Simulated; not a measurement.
CdTe, one cell by several methods

```
Cd Te
1.0
     4.63327    0.00000    0.00000
    -2.31663    4.01253    0.00000
     0.00000    0.00000    7.60243
Cd Te
2 2
Direct
  0.33333 0.66667 0.00036
  0.66667 0.33333 0.50036
  0.33333 0.66667 0.37464
  0.66667 0.33333 0.87464
```

Atoms are numbered in the order listed.

The cell is the one relaxed in the Materials Project (mp-12779), not relaxed further here; entries there can be hypothetical.

No spin–orbit coupling, which matters for the heavy atoms here.

All numbers are computed: DFT, PBEsol, PAW with the program's default frozen-core files, scalar-relativistic; DFT, PBEsol, all-electron PAW with datasets made for the crystal, scalar-relativistic; DFT, PBEsol, all-electron LAPW, scalar-relativistic.

For PAW: a Γ-centred 8×8×4 k mesh, Fermi–Dirac smearing of 0.01 eV, cutoff 420 eV, no spin polarisation; the PAW files were made with PBE, and the program remakes their frozen cores for this functional. The crystal-made all-electron datasets (AE datasets) take a cutoff of 240 eV at this cell. LAPW targets a basis error of 0.5 meV/atom. The runs share mesh, smearing and spin set-up. Plane-wave (PAW) pressures include the program's estimate of the Pulay term.

Stress and pressure are positive in compression.

No spin–orbit coupling: at heavy atoms the gradients can be off by tens of per cent for that reason.

Levels count from the top of the valence band.

```
                             quantity     PAW  AE datasets    LAPW
                       pressure (GPa)   -1.27        -1.26   -1.26
                        band gap (eV)   0.586        0.587   0.587
       highest filled level at K (eV)  -1.675       -1.675  -1.675
         lowest empty level at K (eV)   3.336        3.335   3.335
       highest filled level at A (eV)  -0.400       -0.400  -0.400
         lowest empty level at A (eV)   1.902        1.902   1.902
       highest filled level at M (eV)  -0.740       -0.740  -0.740
         lowest empty level at M (eV)   2.402        2.402   2.402
field gradient Vzz at Cd1 (10²¹ V/m²)    0.07         0.07       –
field gradient Vzz at Te3 (10²¹ V/m²)    0.83         0.82       –
```

Time and hardware: 3 timed runs behind this (inputs of 4 atoms) took 61 s to 4.2 min of wall time each, on one thread of Arm Neoverse V2. Launch command: `dft run input.yaml --threads 1 --pin off --max-ram 6144MiB --backend cpu --events-out ev --progress --plain --runs-dir out`. The hosts were shared, and the program was a development build.
